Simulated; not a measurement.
All numbers below come from DFT PBE, scalar-relativistic, plane waves, PAW. Settings: cutoff 420 eV, Γ-centred meshes spaced at most about 0.3 Å⁻¹, and about 0.25 Å⁻¹ or finer for metals (2π included), Gaussian smearing. No spin polarisation.

These are static total energies at zero pressure.

Compare these two cells of TeRh, each relaxed at this level.

A.

```yaml
crystal:
  lattice:
    - [3.35283, 0.00000, 0.00000]
    - [0.00000, 3.35283, 0.00000]
    - [0.00000, 0.00000, 3.35283]
  atoms:
    - { symbol: Te, position: [0.00000, 0.00000, 0.00000] }
    - { symbol: Rh, position: [0.50000, 0.50000, 0.50000] }
```

B.

```yaml
crystal:
  lattice:
    - [0.00000, 2.95879, 2.95879]
    - [2.95879, 0.00000, 2.95879]
    - [2.95879, 2.95879, 0.00000]
  atoms:
    - { symbol: Te, position: [0.00000, 0.00000, 0.00000] }
    - { symbol: Rh, position: [0.75000, 0.75000, 0.75000] }
```

Task: Which is lower in energy, and by how much?

Result: B is lower, by 86 meV/atom. A has the caesium chloride type, space group Pm-3m (No. 221), 18.8 Å³/atom and no gap on its mesh; B has the zinc blende type, space group F-43m (No. 216), 25.9 Å³/atom and no gap. Counting Te atoms around Rh (those within 1.25 times the shortest such distance or 1.15 times the sum of covalent radii), A has Rh 8 and B has Rh 4. The lower one is the more open, so pressure narrows the difference. In A, Te is surrounded by 8 Rh at 2.90 Å and 6 Te at 3.35 Å; Rh has 8 Te at 2.90 Å and 6 Rh at 3.35 Å. In B, Te has 4 Rh at 2.56 Å; Rh is surrounded by 4 Te at 2.56 Å. Both come from invented guesses. The lowest form computed isn't among them: it has the nickel arsenide type, space group P6_3/mmc (No. 194), 20.3 Å³/atom, is reached from a cell as deposited in COD and lies 237 meV/atom below the best shown.

Spin–orbit coupling, which can matter for Te, is left out. Cells relaxed within their symmetry can be saddle points. Some structure types and database cells were kept out of the candidates from the start, so a known form may be missing.
